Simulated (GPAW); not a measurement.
# HgSe (F-43m) in GPAW: further runs

One crystal, HgSe, is run at these levels: vdW-DF-cx, LDA, PBEint, optB88-vdW; tasks: equation of state, band structure.

Program: GPAW 26.7.0. These are calculated values, not measurements. Logs are shortened: lines on timing, memory, paths and dates and some standing lists are left out, and cuts for length are marked. The log counts tension as positive stress, the text compression.

### Step 1. The structure

It takes space group F-43m (No. 216, cubic). The conventional cell has a = 6.078 Å, b = 6.078 Å, c = 6.078 Å, α = 90.00°, β = 90.00°, γ = 90.00°. Around Hg (site symmetry -43m) lie 4 Se at 2.63 Å. Se (site symmetry -43m) has 4 Hg at 2.63 Å as nearest neighbours.

### Step 2. Equation of state, vdW-DF-cx

run.py reads:

```python
from ase import Atoms
from ase.eos import EquationOfState
from ase.io import Trajectory
from ase.units import GPa
from gpaw import GPAW, PW

atoms = Atoms(['Hg', 'Se'],
              cell=[[0.0, 3.039, 3.039],
                    [3.039, 0.0, 3.039],
                    [3.039, 3.039, 0.0]],
              scaled_positions=[[0.0, 0.0, 0.0],
                                [0.75, 0.75, 0.75]],
              pbc=True)

traj = Trajectory('eos.traj', 'w')
volumes, energies = [], []
for x in [0.94, 0.96, 0.98, 1.0, 1.02, 1.04, 1.06]:
    a = atoms.copy()
    a.set_cell(atoms.cell * x**(1 / 3), scale_atoms=True)
    calc = GPAW(mode=PW(600),
                xc={'name': 'vdW-DF-cx', 'backend': 'libvdwxc'},
                kpts={'size': (6, 6, 6), 'gamma': True},
                occupations={'name': 'fermi-dirac', 'width': 0.05},
                nbands=18,
                convergence={'density': 1e-05, 'energy': 1e-05},
                maxiter=150,
                txt=f'eos-{x:.2f}.txt')
    a.calc = calc
    energies.append(a.get_potential_energy(force_consistent=True))
    volumes.append(a.get_volume())
    calc.write(f'eos-{x:.2f}.gpw')
    traj.write(a)
    print(f'{x:.2f} {volumes[-1]:10.4f} A^3 {energies[-1]:14.6f} eV', flush=True)

v0, e0, B = EquationOfState(volumes, energies, eos='birchmurnaghan').fit()
print(f'V0 = {v0:.4f} A^3, E0 = {e0:.6f} eV, B0 = {B / GPa:.2f} GPa')
```

Potentials or basis: GPAW PAW data sets (gpaw-data 1.2.1), pw.

Launch:

```sh
OMP_NUM_THREADS=1 python run.py
```

What it wrote:

```text
__  _  _
 | _ |_)|_||  |
 |__||  | ||/\| - 26.7.0

Input parameters:
  mode=PW(ecut=600.0),
  convergence={'density': 1e-05, 'energy': 1e-05},
  kpts=MonkhorstPack(size=(6, 6, 6), gamma=True),
  maxiter=150,
  nbands=18,
  occupations=Occupations(name='fermi-dirac', width=0.05),
  xc=XC(name='vdW-DF-cx', backend='libvdwxc')

Diagonalizing LCAO Hamiltonian
Converting LCAO to pw mode

                     Se

       Hg

Atoms  # Å, Bohr magnetons
|   | symbol |        x |        y |        z |    initial magnetic moments |
|---|--------|----------|----------|----------|-----------------------------|
| 0 |     Hg | 0.000000 | 0.000000 | 0.000000 | ( 0.0000,  0.0000,  0.0000) |
| 1 |     Se | 4.496891 | 4.496891 | 4.496891 | ( 0.0000,  0.0000,  0.0000) |

Unit cell  # Å
| periodic |        x |        y |        z |  lengths |    angles |
|----------|----------|----------|----------|----------|-----------|
|      yes | 0.000000 | 2.997927 | 2.997927 | 4.239710 | 60.000000 |
|      yes | 2.997927 | 0.000000 | 2.997927 | 4.239710 | 60.000000 |
|      yes | 2.997927 | 2.997927 | 0.000000 | 4.239710 | 60.000000 |

Number of symmetries: 24
Symmetry operations  # r_c * U_cc + t_c -> r_c
|    | kind |            matrix            |
|----|------|------------------------------|
|  0 |  E   |  1, 0, 0,  0, 1, 0,  0, 0, 1 |
|  1 |  σ   |  1, 0, 0,  0, 0, 1,  0, 1, 0 |
|  2 |  σ   |  1, 0,-1,  0, 1,-1,  0, 0,-1 |
|  3 |  C3  |  1, 0,-1,  0, 0,-1,  0, 1,-1 |
|  4 |  C3  |  1,-1, 0,  0,-1, 1,  0,-1, 0 |
|  5 |  σ   |  1,-1, 0,  0,-1, 0,  0,-1, 1 |
|  6 |  σ   |  0, 1, 0,  1, 0, 0,  0, 0, 1 |
|  7 |  C3  |  0, 1, 0,  0, 0, 1,  1, 0, 0 |
|  8 |  C2  |  0, 1,-1,  1, 0,-1,  0, 0,-1 |
|  9 |  S4  |  0, 1,-1,  0, 0,-1,  1, 0,-1 |
| 10 |  C3  |  0, 0, 1,  1, 0, 0,  0, 1, 0 |
| 11 |  σ   |  0, 0, 1,  0, 1, 0,  1, 0, 0 |
| 12 |  S4  |  0, 0,-1,  1, 0,-1,  0, 1,-1 |
| 13 |  C3  |  0, 0,-1,  0, 1,-1,  1, 0,-1 |
| 14 |  S4  |  0,-1, 1,  1,-1, 0,  0,-1, 0 |
| 15 |  C2  |  0,-1, 1,  0,-1, 0,  1,-1, 0 |
| 16 |  C3  |  0,-1, 0,  1,-1, 0,  0,-1, 1 |
| 17 |  S4  |  0,-1, 0,  0,-1, 1,  1,-1, 0 |
| 18 |  S4  | -1, 1, 0, -1, 0, 1, -1, 0, 0 |
| 19 |  C3  | -1, 1, 0, -1, 0, 0, -1, 0, 1 |
| 20 |  C3  | -1, 0, 1, -1, 1, 0, -1, 0, 0 |
| 21 |  S4  | -1, 0, 1, -1, 0, 0, -1, 1, 0 |
| 22 |  σ   | -1, 0, 0, -1, 1, 0, -1, 0, 1 |
| 23 |  C2  | -1, 0, 0, -1, 0, 1, -1, 1, 0 |

BZ-sampling:
  Number of BZ points: 216
  Number of IBZ points: 16

  Monkhorst-Pack size: [6, 6, 6]
  Monkhorst-Pack shift: [0.08333333333333333, 0.08333333333333333, 0.08333333333333333]

K-points  # in reciprocal-cell coordinates
|     |                                coordinates |     weight |
|-----|--------------------------------------------|------------|
|   0 | (  0.00000000,   0.00000000,   0.00000000) | 0.00462963 |
|   1 | (  0.16666667,   0.16666667,   0.00000000) | 0.02777778 |
|   2 | (  0.16666667,   0.16666667,   0.16666667) | 0.03703704 |
|   3 | (  0.33333333,   0.16666667,   0.16666667) | 0.05555556 |
|   4 | (  0.33333333,   0.33333333,  -0.33333333) | 0.05555556 |
|   5 | (  0.33333333,   0.33333333,   0.00000000) | 0.02777778 |
|   6 | (  0.33333333,   0.33333333,   0.16666667) | 0.11111111 |
|   7 | (  0.33333333,   0.33333333,   0.33333333) | 0.03703704 |
|   8 | (  0.50000000,   0.33333333,  -0.33333333) | 0.11111111 |
|   9 | (  0.50000000,   0.33333333,  -0.16666667) | 0.05555556 |
| ... |                                            |            |
|  15 | (  0.50000000,   0.50000000,   0.50000000) | 0.01851852 |

Plane wave coefficients: 1820
Cutoff: 600.0 eV

Spin-components: 1 (collinear spins)
Bands:           18
Projectors:      11
Spin-degeneracy: 2
Datatype:        complex128

Parallelization:
  kpt:    1
  domain: 1
  band:   1

Density:
  Valence electrons: 24.0
  Components: 1
  Grid points: [24 24 24]
  Charge: 0.0  # |e|

Potential:
  Grid points: [24 24 24]

species:
  Hg:
    name:    Mercury
    Z:       80.0
    valence: 18
    core:    62
    charge:  0.0  # [|e|]
    compensation charges:
      type: gauss
      rc: 0.41  # [Å]
      lmax: 2
    cutoffs:
      filter: 2.17  # [Å]
      core: 2.06  # [Å]
    projectors
    | kind |    occ | energy [eV] | rcut [Å] |
    |------|--------|-------------|----------|
    |   6s |  2.000 |      -6.783 |    1.307 |
    |   5p |  6.000 |     -66.572 |    1.291 |
    |   6p |  0.000 |      -1.056 |    1.291 |
    |   5d | 10.000 |      -9.891 |    1.302 |
    |    s |        |      20.429 |    1.307 |
    |    d |        |      17.320 |    1.302 |

    Using partial waves for Hg as LCAO basis

  Se:
    name:    Selenium
    Z:       34.0
    valence: 6
    core:    28
    charge:  0.0  # [|e|]
    compensation charges:
      type: gauss
      rc: 0.27  # [Å]
      lmax: 2
    cutoffs:
      filter: 1.77  # [Å]
      core: 2.67  # [Å]
    projectors
    | kind |    occ | energy [eV] | rcut [Å] |
    |------|--------|-------------|----------|
    |   4s |  2.000 |     -17.277 |    0.847 |
    |   4p |  4.000 |      -6.512 |    1.005 |
    |    s |        |       9.935 |    0.847 |
    |    p |        |      20.699 |    1.005 |
    |    d |        |       0.000 |    0.847 |

    Using partial waves for Se as LCAO basis

Reference energy: -599259.310858  # eV

eigensolver:
  PPCG
  Converge bands: occupied
  niter=2

density mixing:
  MSR1-Mixer
  Pratt-step length: 0.05
  Maximum mixing coefficient: 0.75
  Old densities: 10
  SVD Regularization: 0.005
  Good broyden scale: 1.0
  Trust region scale: 1.0
  Backstep threshold: 4.0
  History deletion threshold: 6.0
  Fourier metric: weight=20.0, sigma=0.015

occupation numbers:
  Fermi-Dirac:
    width: 0.0500  # eV

poisson solver:
  ecut: 4800.0  # eV

xc functional:
  name: vdW-DF-cx with libvdwxc
  Mode: serial
  Semilocal: GGA_X_LV_RPW86+LDA_C_PW with 2 nearest neighbor stencil
  Local blocksize: 48 x 48 x 48
  PAW datasets: PBE

convergence criteria:
- Maximum integral of absolute [dens]ity change: 1e-05 electrons / valence electron
- Maximum [total energy] change in last 3 cyles: 1e-05 eV / valence electron
- Maximum integral of absolute [eigenst]ate change: 4e-08 eV^2 / valence electron
maximum number of iterations: 150

SCF iterations
|iter     | |      energy | eigst |  dens |
|---------|-|-------------|-------|-------|
|iter:   1| |  133.760214 | -0.17 |       |
|iter:   2| |  133.812735 | -2.18 | -1.38 |
|iter:   3| |  133.941285 | -1.74 | -1.42 |
|iter:   4| |  133.927713 | -2.64 | -1.93 |
|iter:   5| |  133.923862 | -3.30 | -2.35 |
|iter:   6| |  133.923601 | -4.64 | -3.16 |
|iter:   7| |  133.923569 | -5.24 | -3.72 |
|iter:   8| |  133.923569c| -6.80 | -4.32 |
|iter:   9| |  133.923569c| -7.54c| -5.01c|

Converged in 9 steps
Energy contributions relative to reference atoms: (reference = -599259.310858)

Energy contributions:
  Kinetic:          43.420964
  Coulomb:         -36.602327
  Zero:             -2.368032
  External:          0.000000
  Xc:              129.473443
  Entropy:          -0.000959
  Spinorbit:         0.000000
  ----------------------------
  Free energy:     133.923089
  Extrapolated:    133.923569

dipole moment: (-17.058492, -17.058492, -17.058492)  # |e|*Ang

Fermi level: 4.927
Eigenvalues  # (at kpt = [0.000, 0.000, 0.000])
| band index |      eig [eV] | occ [0-2] |
|------------|---------------|-----------|
|          0 |       -58.430 |     2.000 |
|        ... |               |           |
|          5 |        -2.676 |     2.000 |
|          6 |        -2.676 |     2.000 |
|          7 |        -1.900 |     2.000 |
|          8 |        -1.900 |     2.000 |
|          9 |         4.086 |     2.000 |
|         10 |         4.890 |     1.349 |
|         11 |         4.890 |     1.349 |
|         12 |         4.890 |     1.349 |
|         13 |        10.328 |     0.000 |
|         14 |        10.328 |     0.000 |
|         15 |        10.328 |     0.000 |
|         16 |        13.530 |     0.000 |
|         17 |        16.271 |     0.000 |

No gap
No difference between direct/indirect transitions
# Writing to eos-0.96.gpw (mode='')
```

Run time: 42 s. Hardware: 1 thread of Intel Xeon 6975P-C (Granite Rapids), shared host; peak memory 0.3 GiB.

Results:

```
Equilibrium volume : 29.96 Å³/atom (rough: see the caveat)
Bulk modulus       : 45 GPa (rough)
```

Energy against volume, from the lowest point:
```csv
volume (Å³/atom),energy (meV/atom)
26.383,79.66
26.944,54.05
27.505,34.13
28.067,19.35
28.628,9.12
29.189,2.72
29.751,0.00
```

Caveat: the minimum lies near or beyond the end of the volumes run; the PAW data sets were made with another functional, which shifts forces and pressure a little.

### Step 3. Equation of state, LDA

run.py reads:

```python
from ase.eos import EquationOfState
from ase.io import Trajectory, read
from ase.units import GPa
from gpaw import GPAW, PW

atoms = read('HgSe.xyz')

traj = Trajectory('eos.traj', 'w')
volumes, energies = [], []
for x in [0.94, 0.96, 0.98, 1.0, 1.02, 1.04, 1.06]:
    a = atoms.copy()
    a.set_cell(atoms.cell * x**(1 / 3), scale_atoms=True)
    calc = GPAW(mode=PW(800),
                xc='LDA',
                kpts={'size': (6, 6, 6), 'gamma': True},
                occupations={'name': 'fermi-dirac', 'width': 0.05},
                setups='hgh',
                nbands=-9,
                convergence={'density': 1e-05, 'energy': 1e-05},
                maxiter=150,
                txt=f'eos-{x:.2f}.txt')
    a.calc = calc
    energies.append(a.get_potential_energy(force_consistent=True))
    volumes.append(a.get_volume())
    p = -a.get_stress()[:3].mean() / GPa
    calc.write(f'eos-{x:.2f}.gpw')
    traj.write(a)
    print(f'{x:.2f} {volumes[-1]:10.4f} A^3 {energies[-1]:14.6f} eV {p:9.3f} GPa', flush=True)

v0, e0, B = EquationOfState(volumes, energies, eos='birchmurnaghan').fit()
print(f'V0 = {v0:.4f} A^3, E0 = {e0:.6f} eV, B0 = {B / GPa:.2f} GPa')
```

HgSe.xyz reads:

```xyz
2
Lattice="0.0000000000 3.0390000000 3.0390000000 3.0390000000 0.0000000000 3.0390000000 3.0390000000 3.0390000000 0.0000000000" Properties=species:S:1:pos:R:3 pbc="T T T"
Hg     0.0000000000      0.0000000000      0.0000000000
Se     4.5585000000      4.5585000000      4.5585000000
```

Potentials or basis: HGH pseudopotentials, pw.

Launch:

```sh
OMP_NUM_THREADS=1 python run.py
```

What it wrote:

```text
__  _  _
 | _ |_)|_||  |
 |__||  | ||/\| - 26.7.0

Input parameters:
  mode=PW(ecut=800.0),
  convergence={'density': 1e-05, 'energy': 1e-05},
  kpts=MonkhorstPack(size=(6, 6, 6), gamma=True),
  maxiter=150,
  nbands=-9,
  occupations=Occupations(name='fermi-dirac', width=0.05),
  setups={'default': 'hgh'},
  xc=XC(name='LDA')

Diagonalizing LCAO Hamiltonian
Converting LCAO to pw mode

                     Se

       Hg

Atoms  # Å, Bohr magnetons
|   | symbol |        x |        y |        z |    initial magnetic moments |
|---|--------|----------|----------|----------|-----------------------------|
| 0 |     Hg | 0.000000 | 0.000000 | 0.000000 | ( 0.0000,  0.0000,  0.0000) |
| 1 |     Se | 4.465443 | 4.465443 | 4.465443 | ( 0.0000,  0.0000,  0.0000) |

Unit cell  # Å
| periodic |        x |        y |        z |  lengths |    angles |
|----------|----------|----------|----------|----------|-----------|
|      yes | 0.000000 | 2.976962 | 2.976962 | 4.210060 | 60.000000 |
|      yes | 2.976962 | 0.000000 | 2.976962 | 4.210060 | 60.000000 |
|      yes | 2.976962 | 2.976962 | 0.000000 | 4.210060 | 60.000000 |

Number of symmetries: 24
Symmetry operations  # r_c * U_cc + t_c -> r_c
|    | kind |            matrix            |
|----|------|------------------------------|
|  0 |  E   |  1, 0, 0,  0, 1, 0,  0, 0, 1 |
|  1 |  σ   |  1, 0, 0,  0, 0, 1,  0, 1, 0 |
|  2 |  σ   |  1, 0,-1,  0, 1,-1,  0, 0,-1 |
|  3 |  C3  |  1, 0,-1,  0, 0,-1,  0, 1,-1 |
|  4 |  C3  |  1,-1, 0,  0,-1, 1,  0,-1, 0 |
|  5 |  σ   |  1,-1, 0,  0,-1, 0,  0,-1, 1 |
[... 136 lines left out ...]
convergence criteria:
- Maximum integral of absolute [dens]ity change: 1e-05 electrons / valence electron
- Maximum [total energy] change in last 3 cyles: 1e-05 eV / valence electron
- Maximum integral of absolute [eigenst]ate change: 4e-08 eV^2 / valence electron
maximum number of iterations: 150

SCF iterations
|iter     | |      energy | eigst |  dens |
|---------|-|-------------|-------|-------|
|iter:   1| | -292.447418 | -0.01 |       |
|iter:   2| | -292.433740 | -1.74 | -0.96 |
|iter:   3| | -292.314019 | -2.21 | -0.99 |
|iter:   4| | -292.314839 | -3.87 | -1.58 |
|iter:   5| | -292.315151 | -4.87 | -2.06 |
|iter:   6| | -292.315180 | -6.06 | -2.75 |
|iter:   7| | -292.315181c| -7.78c| -3.87 |
|iter:   8| | -292.315181c| -8.77c| -4.86 |
|iter:   9| | -292.315181c| -9.42c| -5.56c|

Converged in 9 steps
Energy contributions relative to reference atoms: (reference = 0.000000)

Energy contributions:
  Kinetic:         126.627508
  Coulomb:        -348.680537
  Zero:             -2.449790
  External:          0.000000
  Xc:              -67.812255
  Entropy:          -0.000214
  Spinorbit:         0.000000
  ----------------------------
  Free energy:    -292.315288
  Extrapolated:   -292.315181

dipole moment: (-2.578304, -2.578304, -2.578304)  # |e|*Ang

Fermi level: 0.694
Eigenvalues  # (at kpt = [0.000, 0.000, 0.000])
| band index |      eig [eV] | occ [0-2] |
|------------|---------------|-----------|
|          0 |       -12.378 |     2.000 |
|          1 |         0.486 |     1.969 |
|          2 |         0.486 |     1.969 |
|          3 |         0.486 |     1.969 |
|          4 |         0.843 |     0.098 |
|          5 |         6.934 |     0.000 |
|          6 |         6.934 |     0.000 |
|          7 |         6.934 |     0.000 |
|          8 |         9.997 |     0.000 |
|          9 |        12.101 |     0.000 |
|         10 |        12.101 |     0.000 |
|         11 |        13.530 |     0.000 |
|         12 |        13.530 |     0.000 |

Gap: 0.356 eV
Transition (v -> c):
  (s=0, k=0, n=3, [0.00, 0.00, 0.00]) -> (s=0, k=0, n=4, [0.00, 0.00, 0.00])
No difference between direct/indirect transitions

Stress tensor  # eV/Ang^3
|        x |         y |         z |
|----------|-----------|-----------|
| 0.102563 |  0.000000 |  0.000000 |
| 0.000000 |  0.102563 | -0.000000 |
| 0.000000 | -0.000000 |  0.102563 |

# Writing to eos-0.94.gpw (mode='')
```

Wall time 37 s (1 thread of Intel Xeon 6975P-C (Granite Rapids), shared host); peak memory 0.25 GiB.

Results:

```yaml
Equilibrium_volume: outside the volumes run
```

Energy against volume, from the lowest point:
```csv
volume (Å³/atom),energy (meV/atom)
26.383,0.00
26.944,57.76
27.505,116.64
28.067,176.28
28.628,236.41
29.189,296.82
29.751,357.41
```

Caveat: HGH potentials are hard and often keep d shells in the core, so these values are rough. Spin-orbit coupling is left out, which matters for the levels of Hg.

(Part 1 of 2 ends here.)
